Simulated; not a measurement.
## Energy landscape near a GeAs structure

Level of theory: DFT PBE, scalar-relativistic, plane waves, PAW.

Settings: cutoff 420 eV, Γ-centred mesh 16×16×16 on the computed 2-atom cell, Gaussian smearing of 0.10 eV; no spin polarisation.

Reference cell:

```
Ge As
1.0
    -1.85750    1.85750    2.91600
     1.85750   -1.85750    2.91600
     1.85750    1.85750   -2.91600
Ge As
1 1
Direct
  0.00000 0.00000 0.00000
  0.41400 0.41400 0.00000
```

Each variant moves atoms of this cell by the vectors given, if any (Å), and then applies a symmetric strain (tensor components, Cartesian axes). The reference cell isn't relaxed at this level. Energies are per atom at zero smearing, counted from the lowest variant. Pressure is positive in compression.

1. strain (xx yy zz yz xz xy, %) 4.12 4.12 -1.88 0.00 0.00 0.00; moves: Ge1 (0.000, 0.000, 0.100); As2 (0.000, 0.000, -0.100)
2. strain (xx yy zz yz xz xy, %) 0.14 0.14 -1.36 0.00 0.00 0.00; moves: Ge1 (0.000, 0.000, -0.250); As2 (0.000, 0.000, 0.250)
3. strain (xx yy zz yz xz xy, %) 1.15 1.15 2.65 0.00 0.00 0.00; moves: Ge1 (0.000, 0.000, -0.030); As2 (0.000, 0.000, 0.030)

(1) Order the variants by energy, lowest first.

(2) Order them by pressure, highest first.

Results:

(1) 3 (0.0 meV/atom), 2 (83.2 meV/atom), 1 (324.6 meV/atom).

(2) 1 (6.33 GPa), 2 (1.60 GPa), 3 (-0.75 GPa).

Time and hardware: 3 timed runs behind this (PBE single point; inputs of 2 atoms) took 27 to 31 s of wall time each, on one thread (processor not recorded). The program was a development build.
